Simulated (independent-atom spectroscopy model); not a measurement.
## Neutron scattering length density of BaTiS₃

Material: BaTiS₃, density 4.09 g/cm³ (from a cell in the Crystallography Open Database). Computed from tabulated neutron scattering lengths and cross sections; absorption goes as the wavelength, and magnetic scattering is left out.

Wavelength 2.5 Å.

- Scattering length density: 0.896 × 10⁻⁶ Å⁻²
- Critical q: 0.00671 Å⁻¹
- Absorption coefficient: 0.107 cm⁻¹
- Incoherent coefficient: 0.0266 cm⁻¹
- N × coherent cross section (no crystal structure): 0.0680 cm⁻¹
- 1/e length, absorption and incoherent: 74.9 mm
- X-ray scattering length density at Cu Kα (rₑNΣf₁, Henke): 31.1 × 10⁻⁶ Å⁻²
